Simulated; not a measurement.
## MoS$_{2}$: stiffness from a series of strains

```xyz
6
Lattice="3.1610 0.0000 0.0000 -1.5805 2.7375 0.0000 0.0000 0.0000 12.2950" Properties=species:S:1:pos:R:3 pbc="T T T"
Mo    0.0000    1.8250    3.0737
Mo    1.5805    0.9125    9.2212
S     0.0000    1.8250    7.7151
S     1.5805    0.9125    1.5676
S     0.0000    1.8250   10.7274
S     1.5805    0.9125    4.5799
```

Atoms are numbered in the order listed.

The cell comes from COD entry 9007660, which wasn't checked; take it as a given geometry.

Computed with DFT, PBE, all-electron LAPW, scalar-relativistic.

Settings: a Γ-centred 10×10×3 k mesh, Fermi–Dirac smearing of 0.03 eV, basis error target 1 meV/atom, no spin polarisation.

The strain is applied along the Cartesian axes of the cell as listed (the other components stay zero). Fractional coordinates are held (clamped ions).

σ is the change of stress from the unstrained cell, whose pressure is 8.91 GPa (positive in compression); in σ tension is positive, so slopes are stress–strain coefficients at that pressure.

Only quantities that a quadratic follows smoothly over the whole series are listed; rougher ones are left out.

| εzz | σzz (GPa) | σxx (GPa) |
| --- | --- | --- |
| -0.0300 | -10.15 | -3.98 |
| -0.0200 | -6.62 | -2.57 |
| -0.0100 | -3.24 | -1.24 |
| 0.0000 | 0.00 | 0.00 |
| 0.0200 | 6.09 | 2.26 |
| 0.0300 | 8.95 | 3.28 |

Question: Fit the series and read off the stiffness at zero strain.

Answer: Least-squares fits y = p0 + p1 x + p2 x² to the rows give σzz (GPa): p1 = 318, p2 = -670; σxx (GPa): p1 = 121, p2 = -390. So C33 = 318 GPa and C13 = 121 GPa, for these axes.

Question: One run, at εzz = 0.0100, is withheld. Predict its row.

Answer: The fits give 3.12, 1.17; the run gave 3.11, 1.17.

Run times: 7 timed runs behind this (inputs of 6 atoms) took 42 to 49 s of wall time each (median 45 s), on 2 threads of Arm Neoverse V1 or Intel Xeon 6975P-C (Granite Rapids). Launch command: `dft run input.yaml --threads 2 --pin off --max-ram 6144MiB --backend cpu --events-out ev --progress --plain --runs-dir out`. The hosts were shared, so the times are rough. The program was a development build.
